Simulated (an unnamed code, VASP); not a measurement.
## One calculation of ZrH2, two programs

```
Zr H
1.0
     0.00000    2.37666    2.37666
     2.37666    0.00000    2.37666
     2.37666    2.37666    0.00000
Zr H
1 2
Cartesian
  0.0000 0.0000 0.0000
  1.1883 1.1883 1.1883
  3.5650 3.5650 3.5650
```

Change from the starting cell: volume scaled by 0.96.

Alike in both runs: task single point; functional PBE; k mesh 10 × 10 × 10; occupations fermi-dirac, width 0.05 eV; no spin polarisation.

```csv
,VASP,unnamed code
version,VASP 6.6.1,unnamed code
potentials or method,"VASP PAW PBE potentials, release 64 (Zr_sv, H)",unnamed-code PAW
plane-wave cutoff (eV),520,420
valence electrons in the cell,14,14
```

```tsv
	VASP	unnamed code	unnamed code less VASP
gap on the k mesh at the Fermi level (eV)	none	none	-
pressure (GPa)	4.9	4.9	+0.01
```

A gap of «none» marks a metal or a gap that the smearing closes. With one functional, cell and mesh, what is left measures potentials, basis and numerics.

How long it took:

- unnamed code: 0.8 s of wall time on 2 threads of an Arm Neoverse V1, started by `dft run input.yaml --threads 2 --pin off --max-ram 5120MiB --backend cpu --events-out ev --progress --plain --runs-dir out`.

Each run was timed once on a host shared with other jobs, which can slow it. A time includes anything else that the run computed. The unnamed code was a development build.
